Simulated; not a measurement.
## SnAu: do energies and stresses tell the same story?

Method: DFT PBEsol, scalar-relativistic, plane waves, PAW.

Cutoff 420 eV; k points 12×12×8 on the computed 4-atom cell (Γ-centred); Gaussian smearing, width 0.10 eV; no spin polarisation.

Relaxed cell: P6_3/mmc, a = 4.335 Å, b = 4.335 Å, c = 5.553 Å, α = 90.00°, β = 90.00°, γ = 120.00°, 4 atoms in the primitive cell. Whether it is the stable form of this composition wasn't checked.

Energies at zero smearing and pressures from the stress tensor, at volumes with shape and atoms relaxed:
| V (Å³/atom) | E − E(first) (meV/atom) | P (GPa) |
| --- | --- | --- |
| 21.238 | 0.00 | 6.40 |
| 21.916 | -19.39 | 2.87 |
| 22.594 | -25.22 | -0.04 |
| 23.272 | -19.89 | -2.45 |
| 23.950 | -5.20 | -4.47 |

Q: Check P = −dE/dV between neighbouring volumes, and get the bulk modulus from the pressures alone.

A: With 1 eV/Å³ = 160.2 GPa:
| middle V (Å³/atom) | −ΔE/ΔV (GPa) | mean P (GPa) |
| --- | --- | --- |
| 21.577 | 4.582 | 4.632 |
| 22.255 | 1.380 | 1.414 |
| 22.933 | -1.260 | -1.246 |
| 23.611 | -3.472 | -3.459 |

The two differ by 0.05 GPa at most. The mean of two end pressures misses the average over a step by about ΔV² P″/12, up to 0.06 GPa here; with that taken off 0.02 GPa remains. Around V = 22.594 Å³/atom, the two neighbours give B = −V ΔP/ΔV = 22.594 × 5.32 / 1.356 = 88.7 GPa, against B0 = 88.3 GPa from the Birch–Murnaghan fit of the energies.

Spin–orbit coupling is left out, which can shift energies with elements as heavy as these.

Wall times with 4 atoms in the input, where recorded: PBEsol fixed-volume relaxation (7 runs), 21 to 73 s each; PBEsol cell relaxation, 25 s; PBEsol single point, 46 s. They ran on one thread of various AMD EPYC and Intel Xeon processors. Launch command of the longest: `dft run input.yaml --threads 1 --pin off --max-ram 2560MiB --backend cpu --events-out ev --progress --plain --runs-dir out`. Each time covers all that its run computed. The hosts were shared, and the program was a development build.
